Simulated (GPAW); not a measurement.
Crystal: AlGaN2.

```xyz
4
Lattice="3.1453 0.0000 0.0000 -1.5726 2.7239 0.0000 0.0000 0.0000 5.0969" Properties=species:S:1:pos:R:3 pbc="T T T"
Ga    1.5726    0.9080    2.5340
Al    0.0000    0.0000    5.0931
N     0.0000    0.0000    3.2017
N     1.5726    0.9080    0.5699
```

The cell comes from a database or a generator and needn't be the stable form of this composition.

Base run:

| Quantity | Value |
| --- | --- |
| Program | GPAW 26.7.0 |
| Functional | TB-mBJ |
| Potentials or basis | GPAW PAW data sets for LDA (gpaw-data 1.2.1) |
| Cutoff | 800 eV |
| Basis | pw |
| k mesh | 8 × 8 × 4 |
| Occupations | fermi-dirac, width 0.05 eV |
| Spin | no spin polarisation |

Its results: band gap on the k mesh 4.34 eV, direct.

Q: The run is repeated on the same cell with these changes: functional from TB-mBJ to r2SCAN; potentials or basis from GPAW PAW data sets for LDA (gpaw-data 1.2.1) to GPAW PAW data sets (gpaw-data 1.2.1). What comes out?

A: Band gap on the k mesh 3.52 eV, direct.

Caveats: a model potential gives levels but no total energy (some runs).

Wall-clock times with 4 atoms in the input: TB-mBJ single point, 2.8 min; r2SCAN band structure, 3.2 min. They ran on one thread of Intel Xeon Platinum 8259CL (Skylake/Cascade Lake). This isn't a like-for-like benchmark. The hosts were shared with other jobs.
